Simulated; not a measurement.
**Self-consistent states of FeAgO₂ (P6_3/mmc)**

Level of theory: LDA+U, U_eff = 4.0 eV (Dudarev form) on Fe d, fully localised double counting, scalar-relativistic datasets, 420 eV, PAW set soft_2 (made for PBE), 7×7×2 mesh, Gaussian smearing of 0.05 eV; plane-wave PAW code unnamed.

```
Fe Ag O
1.0
     3.03900    0.00000    0.00000
    -1.51950    2.63185    0.00000
     0.00000    0.00000   12.39500
Fe Ag O
2 2 4
Direct
  0.00000 0.00000 0.00000
  0.00000 0.00000 0.50000
  0.33333 0.66667 0.25000
  0.66667 0.33333 0.75000
  0.33333 0.66667 0.08330
  0.66667 0.33333 0.58330
  0.33333 0.66667 0.41670
  0.66667 0.33333 0.91670
```

The structure is that of a cell as deposited in COD, unrelaxed.

Cell and atoms stay fixed, and the cell was started in 6 ways, without spin–orbit coupling. The starts were built for 5 d electrons on Fe, a formal count that the converged states needn't keep. Starting moments of the plain starts: Fe1 5.00; Fe2 -5.00 μB (atoms counted from 1).

Energies count from the lowest free state found; constrained states (a lock kept on the moments, or spin off) can lie above or below free ones. A natural orbital (eigenvector of a shell's occupation matrix) is counted as filled above 0.75 (0.9 in a metal) and as partly filled from 0.35 up to that; ↑ and ↓ are the spin channels.

```tsv
state	reached from	ΔE (meV/atom)	gap (eV)	P (GPa)	cell spin moment (μB)	site spin moments (μB)	shell filling	Hubbard energy (eV/cell)	flags
1	typed shells with each spin channel wholly full or empty (5+0 electrons), held until the density converged; from atoms, default search; from atoms, symmetry kept, no search; 2 more	0.0	1.07	-6.2	0.00	Fe 3.90, -3.90; O 0.29, -0.29	Fe 5↑ 0↓, 5.84 e; Fe 0↑ 5↓, 5.84 e	2.72	–
2	random orbitals: single harmonics, lower spin (4+1 electrons) (draw 4)	125.9	metal	-11.0	0.00	Fe 2.93, -2.93; O -0.09, 0.09	Fe 3↑(+2 partly) 1↓, 6.17 e; Fe 1↑ 3↓(+2 partly), 6.17 e	2.94	–
```

The lowest free state (state 1) has 5 d electrons in filled orbitals, 5 of them unpaired, the high-spin filling, a gap of 1.07 eV. Its natural occupations are Fe1 spin up: 0.99 0.99 1.00 1.00 1.00; Fe1 spin down: 0.07 0.10 0.10 0.30 0.30; Fe2 spin up: 0.07 0.10 0.10 0.30 0.30; Fe2 spin down: 0.99 0.99 1.00 1.00 1.00. Since all bands are wholly filled or empty, the fractional occupations (0.10, 0.30) come from mixing of the shell with the neighbours' orbitals (covalency), not from partly filled bands.

State 2 lies 125.9 meV/atom higher, or 1.01 eV per cell. It has no gap on the mesh (a metal); natural occupations Fe1 spin up: 0.84 0.84 0.99 1.00 1.00; Fe1 spin down: 0.06 0.06 0.20 0.20 0.98; Fe2 spin up: 0.06 0.06 0.20 0.20 0.98; Fe2 spin down: 0.84 0.84 0.99 1.00 1.00. The shells hold 6.17 electrons in state 2 and 5.84 in state 1. With J = 0 the Hubbard energy is (U/2) Σ λ(1 − λ), a penalty on fractional natural occupations. The sums Σ λ(1 − λ) over the cell's shells are 1.36 for state 1 and 1.47 for state 2, which at U/2 = 2.00 eV give 2.72 and 2.94 eV per cell. Of the difference of 1.01 eV per cell, the Hubbard term gives 0.21 eV and all other terms 0.79 eV, so the Hubbard term itself makes little of it, though U shapes both states. The other terms are taken on each state's own density, so they aren't the result of a run without U.

Every start opposed the Fe moments, so their parallel order wasn't tried.

Opposed moments on the two ions of this cell turn none of the 6 nearest magnetic neighbours at 3.04 Å against each other; some of these neighbours are also nearest neighbours of each other, so no collinear order can turn them all.

In the lowest free state the fixed cell carries a pressure of -6.2 GPa (the cell is larger than this level of theory would relax to); relaxing would change energies and could change the order of close states.

The lowest state found needn't be the ground state of this level of theory. For metallic states the mesh is coarse, so energy differences carry some meV/atom. Spin–orbit coupling is left out. The value of U was drawn from a range and not derived for this compound; another value can change gaps, moments and the order of states. Gaps are Kohn–Sham gaps over the k-mesh alone and may be smaller between its points. Site moments are integrated in small spheres and here fall short of the shell's N↑ − N↓.

Timing: 11 timed runs behind this (inputs of 8 atoms) took 5.5 to 28 s of wall time each (median 7.2 s), on 4 threads of Arm Neoverse V2. Launch command: `dft run input.yaml --threads 4 --pin off --max-ram 6144MiB --backend cpu --events-out ev --progress --plain --runs-dir out`. The hosts were shared with other jobs. The program was a development build.
